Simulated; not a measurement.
## P2O3 — ¹⁷O nuclear quadrupole resonance

Cell: a Materials Project structure (computed, not necessarily an observed phase), taken as it stands.

```
P O
1.0
     6.66117    0.00000    0.00000
     0.00000    8.48709    0.00000
    -2.26208    0.00000    6.81897
P O
8 12
Direct
  0.74853 0.92486 0.86531
  0.25147 0.42486 0.13468
  0.25147 0.07514 0.13468
  0.74853 0.57514 0.86531
  0.63852 0.25000 0.35924
  0.36148 0.75000 0.64076
  0.26036 0.25000 0.49570
  0.73964 0.75000 0.50430
  0.18123 0.25000 0.02984
  0.81877 0.75000 0.97016
  0.81126 0.90076 0.66024
  0.18874 0.40076 0.33976
  0.18874 0.09924 0.33976
  0.81126 0.59924 0.66024
  0.48654 0.90070 0.77763
  0.51346 0.40070 0.22237
  0.47880 0.75000 0.46740
  0.52120 0.25000 0.53260
  0.48654 0.59930 0.77763
  0.51346 0.09930 0.22237
```

Sites (sets of like atoms) are named by element and the number of their first atom in this list.

The numbers come from a DFT calculation (r2SCAN, plane waves and PAW, scalar-relativistic, 500 eV cutoff, Γ-centred 4×3×4 k-points, Fermi–Dirac smearing 0.02 eV).

¹⁷O: I = 5/2, Q = -25.58 mb (year-2017 value). Static lattice, zero field.

Q: Predict the zero-field ¹⁷O lines of each site.

A: For I = 5/2 and η = 0 the lines are 3|C_Q|/20 and twice that; η pulls their ratio below 2.

```json
{"site": "O9", "atoms": "9, 10", "V_zz (10²¹ V/m²)": "12.17", "C_Q (MHz)": "-7.53", "η": "0.48", "line frequencies (MHz)": "1.38, 2.17"}
{"site": "O11", "atoms": "11, 12, 13, 14", "V_zz (10²¹ V/m²)": "12.04", "C_Q (MHz)": "-7.45", "η": "0.49", "line frequencies (MHz)": "1.38, 2.14"}
{"site": "O15", "atoms": "15, 16, 19, 20", "V_zz (10²¹ V/m²)": "11.98", "C_Q (MHz)": "-7.41", "η": "0.50", "line frequencies (MHz)": "1.38, 2.13"}
{"site": "O17", "atoms": "17, 18", "V_zz (10²¹ V/m²)": "11.98", "C_Q (MHz)": "-7.41", "η": "0.49", "line frequencies (MHz)": "1.37, 2.13"}
```

At O9, O11, O15 and O17 V_zz runs parallel to the line that joins its two neighbours (within 1°) in each case.

The largest force is 0.5 eV/Å, so the atoms aren't at the calculated equilibrium and relaxing them would move these values.

A run of the calculation behind this (20 atoms in its input) took 47 s of wall time on one thread of AMD EPYC 9R45 (Zen 5). Launch command: `dft run input.yaml --threads 1 --pin off --max-ram 2560MiB --backend cpu --events-out ev --progress --plain --runs-dir out`. The host was shared, so the time is rough. The program was a development build.
